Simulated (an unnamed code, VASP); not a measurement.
## One calculation of MgO2, two programs

```
Mg O
1.0
     4.82861    0.00000    0.00000
     0.00000    4.82861    0.00000
     0.00000    0.00000    4.82861
Mg O
4 8
Direct
  0.00000 0.00000 0.00000
  0.50000 0.00000 0.50000
  0.50000 0.50000 0.00000
  0.00000 0.50000 0.50000
  0.58942 0.91058 0.08942
  0.91058 0.08942 0.58942
  0.08942 0.58942 0.91058
  0.41058 0.41058 0.41058
  0.58942 0.58942 0.58942
  0.91058 0.41058 0.08942
  0.08942 0.91058 0.41058
  0.41058 0.08942 0.91058
```

The cell is a database's computed one.

Alike in both runs: task band structure; functional PBE; k mesh 6 × 6 × 6; occupations fermi-dirac, width 0.05 eV; no spin polarisation.

```csv
,VASP,unnamed code
version,VASP 6.6.1,unnamed code
potentials or method,"VASP PAW PBE potentials, release 64 (Mg_sv_GW, O_GW)",unnamed-code PAW
plane-wave cutoff (eV),600,420
valence electrons in the cell,88,88
```

|  | VASP | unnamed code | unnamed code less VASP |
| --- | --- | --- | --- |
| gap on the k mesh at the Fermi level (eV) | 3.96 | 3.98 | +0.023 |
| least direct gap on the mesh (eV) | 4.08 | 4.11 | +0.023 |
| gap along the band path (eV) | 3.94 | 3.97 | +0.029 |
| pressure (GPa) | 5.1 | 5.6 | +0.45 |
| rms of the force components (eV/Å) | 0.012 | 0.038 | +0.0262 |

Atom by atom the forces differ by 0.026 eV/Å (rms over components).

Caveats: the pressure holds a Pulay correction of +0.9 GPa for the finite cutoff (unnamed code).

Cost of the runs:

|  | VASP | unnamed code |
| --- | --- | --- |
| wall time | not given | 2 s |
| run on | 1 core | 4 threads |
| processor | Intel Xeon Platinum 8259CL (Skylake/Cascade Lake) | AMD EPYC 9R45 (Zen 5) |
| launch command | `mpirun -np 1 vasp_std > vasp.out` | `dft run input.yaml --threads 4 --pin off --max-ram 11264MiB --backend cpu --events-out ev --progress --plain --runs-dir out` |

Each time is that of a single run on a shared host, so it is rough. A run may also have computed things that aren't shown. The unnamed code was a development build.
